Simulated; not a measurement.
## Te3As2 (Kalgoorlieite): the effect of functional

Crystal: Te3As2 (Kalgoorlieite).

```
Te As
1.0
     7.17865   -2.00995    0.00000
     7.17865    2.00995    0.00000
    -0.88117    0.00000    9.85970
Te As
6 4
Direct
  0.62560 0.62560 0.96450
  0.37440 0.37440 0.03550
  0.22230 0.22230 0.66100
  0.77770 0.77770 0.33900
  0.97110 0.97110 0.71320
  0.02890 0.02890 0.28680
  0.38670 0.38670 0.55940
  0.61330 0.61330 0.44060
  0.79740 0.79740 0.85920
  0.20260 0.20260 0.14080
```

Alike in all runs:

```yaml
Program: an electronic-structure code
Task: band structure
Potentials_or_basis: all-electron LAPW, scalar-relativistic
Cutoff: 248 eV (chosen from the basis error)
Basis_error_allowed: 0.002 eV/atom
k_mesh: 7 × 7 × 3
Occupations: fermi-dirac, width 0.05 eV
Spin: no spin polarisation
```

```tsv
functional	gap on the mesh (eV)	pressure (GPa)	largest force (eV/Å)
PBEsol	?	?	?
LDA	0.43	-1.9	0.15
r2SCAN	0.56	1.3	0.14
```

**Question.** What does the run with functional PBEsol give?

**Answer.** gap on the mesh 0.43 eV; pressure -0.7 GPa; largest force 0.15 eV/Å.

Caveats: spin-orbit coupling is left out, which moves the levels of the heavy elements.

A k mesh can miss the band edges.

Run times: 3 timed runs behind this (inputs of 10 atoms) took 65 to 83 s of wall time each, on 8 threads of AMD EPYC 7R13 (Zen 3) or Intel Xeon Platinum 8259CL (Skylake/Cascade Lake). The hosts were shared, so the times are rough. The program was a development build.
